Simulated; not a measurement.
Input and command of a calculation (plane waves; scalar-relativistic PAW potentials unless the input names others):

```yaml
crystal:
  lattice:
    - [4.6500971584, -1.6650797714, 0.0047841654]
    - [4.6500971584, 1.6650797714, 0.0047841654]
    - [-3.7962556287, 0.0, 6.7221026112]
  atoms:
    - { symbol: Nb, position: [0.157143675, 0.157143675, 0.1955484694] }
    - { symbol: Nb, position: [0.842856325, 0.842856325, 0.8044515306] }
    - { symbol: As, position: [0.405546021, 0.405546021, 0.1107197265] }
    - { symbol: As, position: [0.594453979, 0.594453979, 0.8892802735] }
    - { symbol: As, position: [0.8597316921, 0.8597316921, 0.4722241047] }
    - { symbol: As, position: [0.1402683079, 0.1402683079, 0.5277758953] }
basis:
  ecutwfc: 420
kpoints:
  mp_grid: { grid: [12, 12, 6] }
hamiltonian:
  xc: pbe
scf:
  occupations: { method: gaussian, width: 0.1 }
  max_iter: 75
output:
  forces: true
  eigenvalues: true
  stress: true
total_charge: 10
```

```bash
dft run input.yaml --threads 1 --pin off --max-ram 2560MiB --backend cpu --events-out ev --progress --plain --runs-dir out
```

Abridged log:
```
Pseudopotentials: kind: paw
Pseudopotential: Nb, paw, valence charge 13, recommended cutoff 420 eV (normal)
Pseudopotential: As, paw, valence charge 15, recommended cutoff 420 eV (normal)
Functional definition: PBE
Crystal: 6 atoms, lattice volume = 104.156 Å³
Basis set: ecut = 420 eV, 2049 PW (Γ), exchange–correlation on 72×72×108 points (8 copies of the dense FFT grid, shifted against one another)
Bands: 46, of which v1, the nominal top of the filled ones, is band 38 counted from 1 (37 counted from 0)
Symmetry: 4 space group operations
Space group: C2/m (ITA 12), of the structure as read, at distance tolerance 4.7e-5 Å
k-points: 242 of 864
Initial density: superposition of atomic densities (neutral atoms scaled as one to the charged cell's electrons: chi_scale 0, normalization atom), corrected by the library's trained network
Initial wavefunctions: pseudopotential atomic-orbital guess
Functional: x = pbe(κ = 0.804, μ = 0.21951497), c = pbe(β = 0.06672455)
SCF iter   1: F=—  HF=-28704.373969 eV  |F-HF|=—  |Δ(HF+E_count)|=         —  Δρ=2.91e-1  dr2=6.79e1  ethr=1.77e-3  ⟨swp⟩=4.3  Hψ=36427  notcnv=0
SCF iter   2: F=—  HF=-28688.295587 eV  |F-HF|=—  |Δ(HF+E_count)|=    1.61e1  Δρ=1.81e-1  dr2=2.89e1  ethr=1.77e-3  ⟨swp⟩=3.0  Hψ=25071  notcnv=0  defer=432
SCF iter   3: F=—  HF=-28673.059944 eV  |F-HF|=—  |Δ(HF+E_count)|=    1.52e1  Δρ=2.55e-2  dr2=9.39e-1  ethr=1.77e-3  ⟨swp⟩=3.5  Hψ=24573  notcnv=0  defer=432
SCF iter   4: F=—  HF=-28672.632392 eV  |F-HF|=—  |Δ(HF+E_count)|=   4.28e-1  Δρ=1.46e-2  dr2=2.42e-1  ethr=1.24e-3  ⟨swp⟩=2.3  Hψ=23341  notcnv=0  defer=425
SCF iter   5: F=—  HF=-28672.634742 eV  |F-HF|=—  |Δ(HF+E_count)|=   2.35e-3  Δρ=4.29e-3  dr2=3.75e-2  ethr=3.18e-4  ⟨swp⟩=3.0  Hψ=21298  notcnv=0  defer=424
SCF iter   6: F=—  HF=-28672.637275 eV  |F-HF|=—  |Δ(HF+E_count)|=   2.53e-3  Δρ=1.49e-3  dr2=5.44e-3  ethr=4.94e-5  ⟨swp⟩=2.0  Hψ=19403  notcnv=0  defer=424
SCF iter   7: F=—  HF=-28672.638390 eV  |F-HF|=—  |Δ(HF+E_count)|=   1.12e-3  Δρ=4.52e-4  dr2=4.10e-4  ethr=7.16e-6  ⟨swp⟩=2.0  Hψ=18811  notcnv=0  defer=424
SCF iter   8: F=—  HF=-28672.638543 eV  |F-HF|=—  |Δ(HF+E_count)|=   1.52e-4  Δρ=1.97e-4  dr2=5.95e-5  ethr=5.39e-7  ⟨swp⟩=2.0  Hψ=19460  notcnv=0  defer=424
SCF iter   9: F=—  HF=-28672.638563 eV  |F-HF|=—  |Δ(HF+E_count)|=   2.00e-5  Δρ=9.14e-5  dr2=1.62e-5  ethr=7.83e-8  ⟨swp⟩=2.0  Hψ=19843  notcnv=0  defer=424
SCF iter  10: F=—  HF=-28672.638569 eV  |F-HF|=—  |Δ(HF+E_count)|=   6.73e-6  Δρ=3.41e-5  dr2=2.34e-6  ethr=2.13e-8  ⟨swp⟩=2.0  Hψ=18073  notcnv=0  defer=424
SCF iter  11: F=—  HF=-28672.638570 eV  |F-HF|=—  |Δ(HF+E_count)|=   8.86e-7  Δρ=1.18e-5  dr2=2.34e-7  ethr=3.08e-9  ⟨swp⟩=2.0  Hψ=19459  notcnv=0  defer=424
SCF iter  12: F=-28672.638570 eV  HF=-28672.638570 eV  |F-HF|=9.63e-9  |Δ(HF+E_count)|=   6.05e-8  Δρ=3.66e-6  dr2=1.81e-8  ethr=1.32e-10  ⟨swp⟩=11.2  Hψ=49328  notcnv=0
SCF 1 converged in 12 iterations: F = -28672.638570 eV  dr2 = 1.81e-8
SCF converged after 12 iterations
Free energy (F): -28672.638570 eV
Harris-Foulkes:  -28672.638570 eV  (|F-HF|=9.63e-9)
Internal energy: -28672.598558 eV  (E = F + TS)
E sigma→0 (E₀):  -28672.618564 eV
Entropy (-TS):   -0.040013 eV (-6.669 meV/atom)
Fermi energy:    13.383424 eV
--- Forces (eV/Å), atoms counted from 1 ---
  atom   1  Nb     0.70789436     0.00000000    -0.35064410
  atom   2  Nb    -0.70789436     0.00000000     0.35064410
  atom   3  As    -1.57943065     0.00000000     1.86340841
  atom   4  As     1.57943065     0.00000000    -1.86340841
  atom   5  As     1.60289997     0.00000000     1.07608415
  atom   6  As    -1.60289997     0.00000000    -1.07608415
--- Stress (GPa, compression-positive) ---
       70.157446       0.000000       1.734315
        0.000000      59.656815       0.000000
        1.734314       0.000000      70.962837
  P = ⅓ Tr σ = 66.9257 GPa (669.257 kbar)
```

Task: What should be changed?

Result: The fault is a net charge on a solid that should be neutral, 10 electrons a cell too few, offset by a uniform background, so that energy and pressure hang on that convention (total_charge: not typed → 10, the first being the value of the sound run). Setting it back cures it. The run converged all the same, with a total energy on another zero, pressure 66.93 GPa (with the neutralising background of the charged cell), largest force 2.443 eV/Å, no gap on the mesh, so convergence alone doesn't show that an input is right. A reference run on usual settings, whose relaxation ended at this geometry, converged, and the end of its own relaxation has pressure 8.02 GPa, largest force 0.005 eV/Å, no gap on the mesh (its cell was held, or driven to that pressure on purpose).

The run took 40 s on 1 thread of Intel(R) Xeon(R) 6975P-C (Granite Rapids) (shared host), peak memory 1 GiB.